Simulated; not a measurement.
Runs of the program on LaP. It takes space group Fm-3m (No. 225, cubic). Conventional cell: a = 6.025 Å, b = 6.025 Å, c = 6.025 Å, α = 90.00°, β = 90.00°, γ = 90.00°. La (site symmetry m-3m) has 6 P at 3.01 Å as nearest neighbours. Around P (site symmetry m-3m) lie 6 La at 3.01 Å.

```tsv
task	level	cell	k mesh	q mesh	points for each segment of the path	mesh quality	gap on the mesh (eV)	pressure (GPa)	relaxed volume (Å³/atom)
relaxation of cell and atoms	HF	relaxed	4 × 4 × 4	-	-	coarse	(a)	0.0	(b)
relaxation of cell and atoms	BLYP+D4	relaxed	8 × 8 × 8	-	-	not flagged	-	0.0	27.69
phonons	LDA	as given	6 × 6 × 6	2 × 2 × 2	8	not flagged	none	-	-
band structure	HF	as given	4 × 4 × 4	-	4	coarse	4.81	10.8	-
relaxation of cell and atoms	HSE06	relaxed	4 × 4 × 4	-	-	coarse	-	0.0	27.78
```

Alike in all rows: potentials or basis built-in PAW; no spin polarisation; cutoff (eV) 420; smearing fermi-dirac 0.05 eV.

Task: Estimate the missing entries.

Result: (a) 5.11; (b) 30.78.

Caveats: some runs use coarse meshes; the PAW data sets come from PBE, with cores solved anew for the run's functional, which leaves a small shift of forces and pressure; the magnetic or orbital state may not be the lowest (some runs); the plane-wave basis is chosen anew once the cell has moved, so the energies of steps on either side of that aren't comparable (some runs); spin-orbit coupling is left out, which moves the levels of the heavy elements (some runs); the volume moved by +13 % from the deposited cell, more than functionals usually miss (some runs); the thresholds are loose for stress (some runs).

A k mesh can miss the band edges, and the runs leave out spin-orbit coupling on La.

A gap of «none» marks a metal or a gap under the smearing width.

Runs at the PBE level aren't shown here.

Wall times: BLYP+D4 cell relaxation (2 atoms), 1.8 s; LDA phonon run, 8.7 s; HSE06 cell relaxation (2 atoms), 24 s; HF cell relaxation (2 atoms), 44 s; HF band structure (2 atoms), 79 s. They ran on 2 threads of Intel Xeon 6975P-C (Granite Rapids) or Intel Xeon Platinum 8488C (Sapphire Rapids). Launch command: `dft run input.yaml --threads 2 --pin off --max-ram 5632MiB --backend cpu --events-out ev --progress --plain --runs-dir out`. This isn't a like-for-like benchmark. The hosts were shared with other jobs. The program was a development build.
